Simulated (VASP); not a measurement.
Write the native input for VASP 6.6.1 that does the following.

```
Task                   : single point
Functional             : PBE
Potentials or basis    : VASP PAW PBE potentials, release 64 (Rb_sv, Sb)
Cutoff                 : 520 eV
k mesh                 : 8 × 8 × 8
Occupations            : gaussian, width 0.05 eV
Spin                   : no spin polarisation
Dipole correction      : no
Further INCAR settings : ALGO = Fast; EDIFF = 1e-06; NBANDS = 24
```

The structure of Rb3Sb lies in POSCAR:

```
Rb3Sb
1.0
    0.0000000000      4.0770593869      4.7861131933
    4.0770593869      0.0000000000      4.7861131933
    4.0770593869      4.0770593869      0.0000000000
Rb Sb
3 1
Direct
    0.0000000000      0.0000000000      0.0000000000
    0.7500000000      0.7500000000      0.7500000000
    0.2500000000      0.2500000000      0.2500000000
    0.5000000000      0.5000000000      0.5000000000
```

The cell comes from a database or a generator and needn't be the stable form of this composition.

The cell isn't the ideal one: strain -0.080 along x and y, +0.080 along z, atoms carried along.

These files were run (other wordings do the same):

INCAR

```
SYSTEM = Rb3Sb
  PREC = Accurate
  ENCUT = 520
  EDIFF = 1E-6
  ISMEAR = 0
  SIGMA = 0.05
  LREAL = .False.
  LASPH = .True.
  NELM = 60
  ALGO = Fast
  ISIF = 2
  LWAVE = .False.
  LCHARG = .False.
  GGA = PE
  NBANDS = 24
```

KPOINTS

```
Automatic mesh
0
Gamma
  8 8 8
  0 0 0
```

Potentials or basis: VASP PAW PBE potentials, release 64 (Rb_sv, Sb).

Launch:

```bash
$ cat potpaw_PBE.64/Rb_sv/POTCAR potpaw_PBE.64/Sb/POTCAR > POTCAR
$ mpirun -np 1 vasp_std > vasp.out
```

It gave:

```
Pressure               : 1.9 GPa
Band gap on the k mesh : 0.44 eV, indirect (least direct gap 0.74 eV)
```

Caveat: spin-orbit coupling is left out, which moves the levels of the heavy elements.

It took 5.9 min on 1 thread of AMD EPYC 7R43 64-Core Processor (Zen 3), on a shared host, peak memory 0.4 GiB.
